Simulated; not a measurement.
# Bands of NaCNO

```yaml
crystal:
  lattice:
    - [1.83629, 1.06018, 5.06487]
    - [-1.83629, 1.06018, 5.06487]
    - [0.00000, -2.12037, 5.06487]
  atoms:
    - { symbol: Na, position: [0.50524, 0.50524, 0.50524] }
    - { symbol: C, position: [0.00078, 0.00078, 0.00078] }
    - { symbol: N, position: [0.92220, 0.92220, 0.92220] }
    - { symbol: O, position: [0.08178, 0.08178, 0.08178] }
```

Atoms are numbered in the order listed.

Structure from Materials Project entry mp-546500 (possibly hypothetical), not relaxed further.

Theory: DFT, PBE, all-electron LAPW, scalar-relativistic.

The runs use a Γ-centred 8×8×8 k mesh, Fermi–Dirac smearing of 0.01 eV, basis error target 1 meV/atom, no spin polarisation.

Points in fractions of the reciprocal vectors of this cell: Γ (0, 0, 0), T (-0.5, -0.5, -0.5), H2 (-0.5, -0.196, -0.804), H0 (-0.196, 0.196, -0.5), L (0, 0, -0.5), S0 (0, 0.348, -0.348), S2 (-0.348, 0, -0.652), F (-0.5, 0, -0.5). The path joins them by straight lines in the order Γ–T–H2–H0–L–Γ–S0–S2–F; legs that retrace an earlier one aren't tabulated. Energies are in eV from the top of the valence band.

(1) Metal or insulator at this level of theory?

(2) Tabulate bands 14 to 18, counted from the lowest band of the run, along the path.

Answers

(1) An insulator or semiconductor: gap 4.44 eV, indirect from T (-0.5, -0.5, -0.5) to Γ.

(2) 
```tsv
k (1/Å)	point	band 14	band 15	band 16	band 17	band 18
0.00	Γ	-3.10	-0.16	-0.16	4.44	7.91
0.12		-3.14	-0.15	-0.15	4.51	7.88
0.25		-3.27	-0.11	-0.11	4.68	7.80
0.37		-3.42	-0.06	-0.06	4.91	7.70
0.50		-3.55	-0.02	-0.02	5.12	7.62
0.62	T	-3.60	0.00	0.00	5.21	7.58
0.83		-3.56	-0.11	-0.02	5.47	7.47
1.04		-3.47	-0.39	-0.10	6.12	7.33
1.24		-3.34	-0.68	-0.22	6.59	7.32
1.45		-3.20	-0.86	-0.38	6.69	7.08
1.66	H2	-3.09	-0.88	-0.55	6.77	6.89
1.75		-3.07	-0.87	-0.57	6.72	6.94
1.84		-3.06	-0.87	-0.57	6.68	6.98
1.93		-3.06	-0.87	-0.57	6.68	6.98
2.02		-3.07	-0.87	-0.57	6.72	6.94
2.11	H0	-3.09	-0.88	-0.55	6.77	6.89
2.24		-3.04	-0.79	-0.66	6.59	7.07
2.38		-3.02	-0.75	-0.66	6.42	7.30
2.51		-3.02	-0.82	-0.51	6.28	7.52
2.65		-3.02	-0.86	-0.40	6.19	7.69
2.78	L	-3.03	-0.88	-0.36	6.16	7.75
2.98		-3.03	-0.82	-0.34	6.28	7.32
3.18		-3.04	-0.66	-0.29	6.26	6.76
3.38		-3.06	-0.44	-0.23	5.38	7.20
3.59		-3.09	-0.25	-0.18	4.70	7.68
3.79	Γ	-3.10	-0.16	-0.16	4.44	7.91
4.03		-3.08	-0.29	-0.19	4.80	7.62
4.26		-3.03	-0.55	-0.27	5.72	7.09
4.50		-3.01	-0.74	-0.43	6.51	7.13
4.74		-3.02	-0.75	-0.65	6.48	7.27
4.98	S0	-3.06	-0.87	-0.58	6.68	6.99
5.06		-3.06	-0.86	-0.59	6.67	6.99
5.15		-3.06	-0.84	-0.61	6.67	6.98
5.23		-3.06	-0.84	-0.61	6.67	6.98
5.32		-3.06	-0.86	-0.59	6.67	6.99
5.40	S2	-3.06	-0.87	-0.58	6.68	6.99
5.51		-3.09	-0.96	-0.47	6.81	6.90
5.61		-3.11	-1.04	-0.36	6.78	7.01
5.71		-3.13	-1.09	-0.27	6.72	7.15
5.82		-3.14	-1.13	-0.20	6.68	7.26
5.92	F	-3.14	-1.14	-0.18	6.66	7.30
```

Cost: the run behind this (4 atoms in its input) took 3.1 min (wall time) on one thread of Arm Neoverse V1, with a peak memory of 2.8 GiB. Command: `dft run input.yaml --threads 1 --pin off --max-ram 4096MiB --backend cpu --events-out ev --progress --plain --runs-dir out`. The host was shared with other jobs. The program was a development build.
